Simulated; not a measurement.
The cell comes from COD entry 1523584, which wasn't checked; take it as a given geometry.

A run of the program printed the following.

```
Zr: projections on atomic orbitals take those of the free atom 1s2 2s2 2p6 3s2 3p6 3d10 4s2 4p6 4d2 5s2, of charge +0.00 (hamiltonian.pseudopotentials.projection_atoms)
Ir: projections on atomic orbitals take those of the free atom 1s2 2s2 2p6 3s2 3p6 3d10 4s2 4p6 4d10 4f14 5s2 5p6 5d7 6s2, of charge +0.00 (hamiltonian.pseudopotentials.projection_atoms)
LAPW: plane waves up to 8.350 Å⁻¹, error target 1.0e-3 eV per atom; small_component_spin mean_spin; Zr in spheres of 1.393 Å, 28 of its electrons in bands, Dirac shells []; Ir in spheres of 1.393 Å, 41 of its electrons in bands, Dirac shells []
Engine: dft
Pseudopotentials: kind: all_electron
Pseudopotential: Zr, LAPW, valence charge 28, Koelling and Harmon's equation, gaussian nucleus
Pseudopotential: Ir, LAPW, valence charge 41, Koelling and Harmon's equation, gaussian nucleus
Functional definition: PBE
  parameter kappa = 0.804
  parameter beta = 0.06672455060314922
  exchange = pbe_x(kappa = kappa, mu = beta*pi^2/3)
  correlation = pbe_c(beta = beta)
Crystal: 4 atoms, lattice volume = 61.163 Å³
Basis set: ecut = 265.6121121969672 eV, 619 PW (Γ), exchange–correlation at level 2
Bands: 91, of which v1, the nominal top of the filled ones, is band 76 counted from 1 (75 counted from 0)
Symmetry: 48 space group operations
Space group: Pm-3m (ITA 221), of the structure as read, at distance tolerance 3.9e-5 Å
k-points: 35 of 729
Non-local potential: Zr, projectors of the file, none
Non-local potential: Ir, projectors of the file, none
Initial density: superposition of atomic densities (chi_scale 0.1, normalization cell, long waves kept (reshape's long-wave potential 0.00 eV rms))
Initial wavefunctions: plane waves of lowest kinetic energy (no species holds an atomic orbital)
Functional: x = pbe(κ = 0.804, μ = 0.2195149727645171), c = pbe(β = 0.06672455060314922)
iter 1 solved again at ethr=1.79e-4 eV; its pass at ethr=1.00e-1 eV (dr2=2.71e-1 eV) is discarded
SCF iter   1: F=—  HF=-1553008.369909 eV  |F-HF|=—  |Δ(HF+E_count)|=         —  Δρ=2.25e-2  dr2=2.71e-1  ethr=1.79e-4  ⟨swp⟩=3.0  Hψ=19733  notcnv=0
preconditioner: auto → Kerker (q_TF=auto, 3.172 Å⁻¹)  [metal: Δε(μ)=0.014 eV  Ē_g=14.796 eV  σ=0.030 eV  W_gap=0.11  n_scr=26 (ndim 8)  ℏωp=28.9 eV  f_vac=0.000  D(μ)=3.39/eV (n_scr^D=26)]
SCF iter   2: F=—  HF=-1553008.065672 eV  |F-HF|=—  |Δ(HF+E_count)|=   3.04e-1  Δρ=1.56e-2  dr2=2.15e-1  ethr=1.79e-4  ⟨swp⟩=2.1  Hψ=9945  notcnv=0
SCF iter   3: F=—  HF=-1553007.980737 eV  |F-HF|=—  |Δ(HF+E_count)|=   8.49e-2  Δρ=8.79e-3  dr2=5.11e-2  ethr=1.42e-4  ⟨swp⟩=2.0  Hψ=9854  notcnv=0
SCF iter   4: F=—  HF=-1553007.972234 eV  |F-HF|=—  |Δ(HF+E_count)|=         —  Δρ=5.96e-3  dr2=2.60e-2  ethr=3.38e-5  ⟨swp⟩=2.0  Hψ=9399  notcnv=0
the basis was enlarged: its passes take 1.6 MiB over the memory plan, 1 of 1 planned eigensolver slots
SCF iter   5: F=—  HF=-1553007.967293 eV  |F-HF|=—  |Δ(HF+E_count)|=   4.94e-3  Δρ=2.38e-3  dr2=5.01e-3  ethr=1.72e-5  ⟨swp⟩=2.0  Hψ=9354  notcnv=0
SCF iter   6: F=—  HF=-1553007.966820 eV  |F-HF|=—  |Δ(HF+E_count)|=   4.73e-4  Δρ=7.11e-4  dr2=5.24e-4  ethr=3.32e-6  ⟨swp⟩=2.0  Hψ=9411  notcnv=0
SCF iter   7: F=—  HF=-1553007.966632 eV  |F-HF|=—  |Δ(HF+E_count)|=   1.87e-4  Δρ=3.97e-4  dr2=1.43e-4  ethr=3.47e-7  ⟨swp⟩=2.0  Hψ=9397  notcnv=0
SCF iter   8: F=—  HF=-1553007.966620 eV  |F-HF|=—  |Δ(HF+E_count)|=   1.26e-5  Δρ=1.70e-4  dr2=3.03e-5  ethr=9.46e-8  ⟨swp⟩=2.0  Hψ=9396  notcnv=0
SCF iter   9: F=—  HF=-1553007.966619 eV  |F-HF|=—  |Δ(HF+E_count)|=   9.70e-7  Δρ=5.22e-5  dr2=4.49e-6  ethr=2.01e-8  ⟨swp⟩=2.0  Hψ=9396  notcnv=0
iter 10 solved again at ethr=1.87e-10 eV; its pass at ethr=2.97e-9 eV (dr2=2.82e-7 eV) is discarded
SCF iter  10: F=—  HF=-1553007.966618 eV  |F-HF|=—  |Δ(HF+E_count)|=   7.82e-7  Δρ=1.97e-5  dr2=2.82e-7  ethr=1.87e-10  ⟨swp⟩=2.0  Hψ=15887  notcnv=0
SCF iter  11: F=—  HF=-1553007.966618 eV  |F-HF|=—  |Δ(HF+E_count)|=   4.66e-8  Δρ=8.54e-6  dr2=1.09e-7  ethr=1.87e-10  ⟨swp⟩=2.0  Hψ=9397  notcnv=0
SCF iter  12: F=-1553007.966618 eV  HF=-1553007.966618 eV  |F-HF|=3.49e-9  |Δ(HF+E_count)|=   5.59e-8  Δρ=3.74e-6  dr2=6.40e-9  ethr=7.19e-11  ⟨swp⟩=2.0  Hψ=9396  notcnv=0
SCF 1 converged in 12 iterations: F = -1553007.966618 eV  dr2 = 6.40e-9
NSCF: frozen V_eff on 57 k-points
SCF converged after 12 iterations
Free energy (F): -1553007.966618 eV
Harris-Foulkes:  -1553007.966618 eV  (|F-HF|=3.49e-9)
Internal energy: -1553007.958723 eV  (E = F + TS)
E sigma→0 (E₀):  -1553007.962671 eV
Entropy (-TS):   -0.007895 eV (-1.974 meV/atom)
Fermi energy:    27.588820 eV
--- Per-component energies (eV) ---
  E_band       = -12060.236484
  E_kinetic    = 1747638.634137
  E_xc         = -31540.275009
  E_electrostatic = -3269106.317852  (all electrons and nuclei)
  E_smearing   = -0.007895  (= −TS)
  E_closure    = 0.000000  (closes the sum)
  E_atoms      = -1552970.041171  (free atoms, spherical and without spin; not in F)
  Σ components = -1553007.966618   (vs F -1553007.966618, Δ=0.00e0)
  Basis errors (estimates in eV, not in F): energy 1.9e-4 per atom: plane waves 1.5e-4 (7.6e-5 summed), levels above the bands 1.1e-199, relativity 6.8e-8, radial functions 4.2e-5, core shells 7.8e-7; eigenvalues (radial functions only) 3.1e-6; not estimated: angular momenta, meshes, grids; target (lapw.basis_error) 1.0e-3; muffin-tin radii Zr 1.393 Å, Ir 1.393 Å
--- Forces (eV/Å), atoms counted from 1 ---
  atom   1  Zr    -0.00000000     0.00000000     0.00000000
  atom   2  Ir     0.00000000     0.00000000    -0.00000000
  atom   3  Ir    -0.00000000    -0.00000000    -0.00000000
  atom   4  Ir    -0.00000000     0.00000000     0.00000000
  max |Σ_I F_I| component: 5.78e-30 eV/Å
--- Stress (GPa, compression-positive) ---
        7.915971       0.000000       0.000000
        0.000000       7.915971       0.000000
        0.000000       0.000000       7.915971
  P = ⅓ Tr σ = 7.9160 GPa (79.160 kbar)
--- Band table (eV; the first three rows and the last of 35) ---
  k-point 0: bands = ["-283.2508", "-283.2508", "-283.2508", "-257.0246", "-257.0246", "-257.0246", "-257.0246", "-257.0246", "-257.0246", "-257.0157", "-257.0157", "-257.0157", "-256.9700", "-256.9700", "-256.9700", "-256.9503", "-256.9503", "-256.9503", "-140.4133", "-140.4133", "-140.4079", "-140.4079", "-140.4079", "-64.3170", "-64.2709", "-64.2709", "-28.7196", "-28.7196", "-28.7196", "-28.6903", "-28.6863", "-28.6863", "-28.6715", "-28.6715", "-28.6715", "-28.6699", "-28.6699", "-28.6699", "-28.6447", "-28.6447", "-28.6447", "-28.6436", "-28.6436", "-28.6436", "-28.6370", "-28.6370", "-28.6370", "-21.3951", "-21.3951", "-21.3951", "-21.1256", "-21.1256", "-21.1256", "-20.9882", "-20.9882", "-20.9882", "-20.4992", "1.3939", "1.3939", "1.3939", "18.5418", "21.2962", "21.2962", "21.5063", "21.9038", "21.9038", "21.9038", "25.3215", "25.3215", "25.3215", "27.5833", "27.5833", "28.9070", "29.4920", "29.4920", "29.4920", "30.6544", "30.6544", "30.6544", "31.9872", "31.9872", "33.6051", "33.6051", "33.6051", "38.5845", "38.5845", "38.5845", "39.0079", "39.0079", "41.1726", "41.2194"]
  k-point 1: bands = ["-283.2508", "-283.2508", "-283.2508", "-257.0246", "-257.0246", "-257.0246", "-257.0246", "-257.0246", "-257.0246", "-257.0157", "-257.0157", "-257.0157", "-256.9700", "-256.9700", "-256.9700", "-256.9503", "-256.9503", "-256.9503", "-140.4133", "-140.4133", "-140.4079", "-140.4079", "-140.4079", "-64.3158", "-64.2722", "-64.2709", "-28.7195", "-28.7195", "-28.7195", "-28.6902", "-28.6864", "-28.6863", "-28.6715", "-28.6715", "-28.6715", "-28.6700", "-28.6700", "-28.6699", "-28.6447", "-28.6447", "-28.6447", "-28.6437", "-28.6437", "-28.6437", "-28.6370", "-28.6370", "-28.6370", "-21.3881", "-21.3881", "-21.3879", "-21.1276", "-21.1276", "-21.1262", "-21.0091", "-20.9933", "-20.9933", "-20.4856", "1.3767", "1.3908", "1.3908", "18.7208", "21.4011", "21.4421", "21.6209", "21.9744", "22.0272", "22.0272", "25.1946", "25.4055", "25.4055", "27.4251", "27.6038", "28.6240", "28.6240", "28.7243", "29.4926", "29.7562", "31.0365", "31.0365", "31.8559", "32.0839", "33.5793", "33.7624", "33.7624", "37.2555", "38.9061", "38.9061", "39.5007", "40.4972", "40.9721", "41.4153"]
  k-point 2: bands = ["-283.2508", "-283.2508", "-283.2508", "-257.0246", "-257.0246", "-257.0246", "-257.0246", "-257.0246", "-257.0246", "-257.0157", "-257.0157", "-257.0157", "-256.9700", "-256.9700", "-256.9700", "-256.9503", "-256.9503", "-256.9503", "-140.4133", "-140.4133", "-140.4079", "-140.4079", "-140.4079", "-64.3123", "-64.2756", "-64.2709", "-28.7195", "-28.7195", "-28.7195", "-28.6899", "-28.6867", "-28.6863", "-28.6715", "-28.6713", "-28.6713", "-28.6701", "-28.6701", "-28.6699", "-28.6447", "-28.6446", "-28.6446", "-28.6438", "-28.6438", "-28.6437", "-28.6370", "-28.6370", "-28.6370", "-21.3690", "-21.3690", "-21.3664", "-21.1344", "-21.1344", "-21.1278", "-21.0620", "-21.0061", "-21.0061", "-20.4544", "1.3333", "1.3828", "1.3828", "19.2359", "21.6595", "21.8591", "21.9500", "22.1788", "22.3923", "22.3923", "24.8514", "25.6296", "25.6296", "26.9851", "27.3483", "27.3483", "27.6208", "28.1553", "28.2159", "29.4941", "30.7279", "30.7279", "31.5260", "31.7661", "33.5217", "34.6712", "34.6712", "36.1914", "39.3003", "39.3003", "39.8058", "41.0927", "41.9004", "42.2172"]
  k-point 34: bands = ["-283.2508", "-283.2508", "-283.2508", "-257.0246", "-257.0246", "-257.0246", "-257.0246", "-257.0246", "-257.0246", "-257.0157", "-257.0157", "-257.0157", "-256.9700", "-256.9700", "-256.9700", "-256.9503", "-256.9503", "-256.9503", "-140.4133", "-140.4133", "-140.4079", "-140.4079", "-140.4079", "-64.2871", "-64.2857", "-64.2857", "-28.7217", "-28.7217", "-28.7149", "-28.6878", "-28.6877", "-28.6877", "-28.6725", "-28.6725", "-28.6725", "-28.6689", "-28.6689", "-28.6689", "-28.6458", "-28.6458", "-28.6458", "-28.6425", "-28.6425", "-28.6425", "-28.6394", "-28.6358", "-28.6358", "-21.5298", "-21.3429", "-21.3350", "-21.3350", "-21.0293", "-21.0293", "-20.9898", "-20.9898", "-20.9890", "-20.4822", "1.3338", "1.3397", "1.3397", "21.0429", "21.1308", "21.1308", "22.1791", "24.4754", "24.4754", "24.6123", "25.1236", "25.3104", "25.3104", "25.8962", "25.8962", "27.0569", "27.8704", "27.8704", "28.4568", "28.9678", "29.6093", "29.6093", "31.2627", "31.2627", "31.6870", "32.7444", "32.7444", "36.8952", "36.8952", "37.2351", "39.9535", "41.0696", "41.0696", "41.1558"]
--- Löwdin populations: 4 sites ---
  site symbol       q [e]
     0     Zr     40.0540
     1     Ir     76.7976
     2     Ir     76.7976
     3     Ir     76.7976
  spilling = 0.002042 (of n_electrons = 271.000000)
```

The cell and starting positions:

```
CELL_PARAMETERS angstrom
3.94000 0.00000 0.00000
0.00000 3.94000 0.00000
0.00000 0.00000 3.94000
ATOMIC_POSITIONS crystal
Zr 0.00000 0.00000 0.00000
Ir 0.00000 0.50000 0.50000
Ir 0.50000 0.00000 0.50000
Ir 0.50000 0.50000 0.00000
```

Parts of the input that the log doesn't repeat:

```yaml
  band_path:
    path:
      - [0.0, 0.0, 0.0]
      - [0.0, 0.5, 0.0]
      - [0.5, 0.5, 0.0]
      - [0.0, 0.0, 0.0]
      - [0.5, 0.5, 0.5]
      - [0.0, 0.5, 0.0]
      - [0.5, 0.5, 0.5]
      - [0.5, 0.5, 0.0]
    npoints: 8
output:
  forces: true
  stress: true
  eigenvalues: true
  populations: true
  dos: { projected: true, de: 0.2, e_range: [-14, 8] }
```

Task: Write the input that produced this log.

Result: 
```yaml
crystal:
  lattice:
    - [3.94, 0.0, 0.0]
    - [0.0, 3.94, 0.0]
    - [0.0, 0.0, 3.94]
  atoms:
    - { symbol: Zr, position: [0.0, 0.0, 0.0] }
    - { symbol: Ir, position: [0.0, 0.5, 0.5] }
    - { symbol: Ir, position: [0.5, 0.0, 0.5] }
    - { symbol: Ir, position: [0.5, 0.5, 0.0] }
kpoints:
  mp_grid: { grid: [9, 9, 9] }
  band_path:
    path:
      - [0.0, 0.0, 0.0]
      - [0.0, 0.5, 0.0]
      - [0.5, 0.5, 0.0]
      - [0.0, 0.0, 0.0]
      - [0.5, 0.5, 0.5]
      - [0.0, 0.5, 0.0]
      - [0.5, 0.5, 0.5]
      - [0.5, 0.5, 0.0]
    npoints: 8
scf:
  occupations: { method: fermi_dirac, width: 0.03 }
hamiltonian:
  xc: pbe
  pseudopotentials: { kind: all_electron, lapw: { basis_error: 0.001 } }
output:
  forces: true
  stress: true
  eigenvalues: true
  populations: true
  dos: { projected: true, de: 0.2, e_range: [-14, 8] }
```
This is the input that was run; digits and keys that the log doesn't show could differ in an equivalent one.

Timing: the run behind this (4 atoms in its input) took 2.6 min on one thread (processor not recorded). Command: `dft run input.yaml --threads 1 --pin off --max-ram 3072MiB --backend cpu --events-out ev --progress --plain --runs-dir out`. The program was a development build.
